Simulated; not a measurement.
## Rb2Te, space group Fm-3m: a frozen displacement of one atom, step by step

With the DFT code, driven from Python.

The cells in order, each with its output:

**Cell 1**
```python
import warnings

import dft as az
import numpy as np
from pymatgen.core import Lattice, Structure
from pymatgen.io.ase import AseAtomsAdaptor
```

**Cell 2**
```python
warnings.simplefilter("ignore", az.DeckWarning)
```

**Cell 3**
```python
pmg_structure = Structure(
    Lattice([(0.0, 4.281104, 4.281104), (4.281104, 0.0, 4.281104), (4.281104, 4.281104, 0.0)]),
    ["Rb", "Rb", "Te"],
    [
        (0.25, 0.25, 0.25),
        (0.75, 0.75, 0.75),
        (0.0, 0.0, 0.0),
    ],
)
system = az.Crystal.from_ase(AseAtomsAdaptor.get_atoms(pmg_structure))
```

**Cell 4**
```python
[site.symbol for site in system.resolved().sites]
```
Output:
```text
['Rb', 'Rb', 'Te']
```

**Cell 5**
```python
inverse = np.linalg.inv(np.array(system.lattice.vectors))
home = np.array(system.sites[0].position)
values = np.linspace(-0.05, 0.05, 5)
energies, pulls = [], []
for shift in values:
    moved = system.move(0, to=home + shift * inverse[0])
    calc = (
        moved.calculation()
        .pseudopotentials("paw")
        .basis(35 * az.Ry)
        .kpoints(4, 4, 4)
        .occupations("fixed")
        .forces()
    )
    summary = calc.run().report
    energies.append(summary["free_energy_ev"])
    pulls.append(summary["forces_ev_ang"][0][0])
```

**Cell 6**
```python
print("shift (A)   dE (eV)   force along x (eV/A)")
for shift, e, f in zip(values, energies, pulls):
    print(f"{shift:8.3f} {e - energies[2]:10.5f} {f:12.4f}")
print(f"stiffness from energies {2 * np.polyfit(values, energies, 2)[0]:.3f}, from forces {-np.polyfit(values, pulls, 1)[0]:.3f} eV/A^2")
```
Output:
```text
shift (A)   dE (eV)   force along x (eV/A)
  -0.050    0.00149       0.0598
  -0.025    0.00037       0.0299
   0.000    0.00000      -0.0000
   0.025    0.00037      -0.0299
   0.050    0.00149      -0.0598
stiffness from energies 1.196, from forces 1.196 eV/A^2
```

The curvature of the energy gives 1.196 eV/Å² and the slope of the force 1.196 eV/Å², a positive curvature.

No functional is typed, so the default, PBE, holds. The structure comes from a database of computed cells and needn't be a stable or known phase. All periodic images of the atom move with it, so the curvature is one diagonal element of the zone-centre force constants and no normal mode; a positive value doesn't exclude soft modes in which several atoms move. Run time: 10 s on 1 thread of Intel(R) Xeon(R) 6975P-C (Granite Rapids), on a shared host, peak memory 0.54 GiB.

(Lines on the test bed's own set-up are left out of the output.)
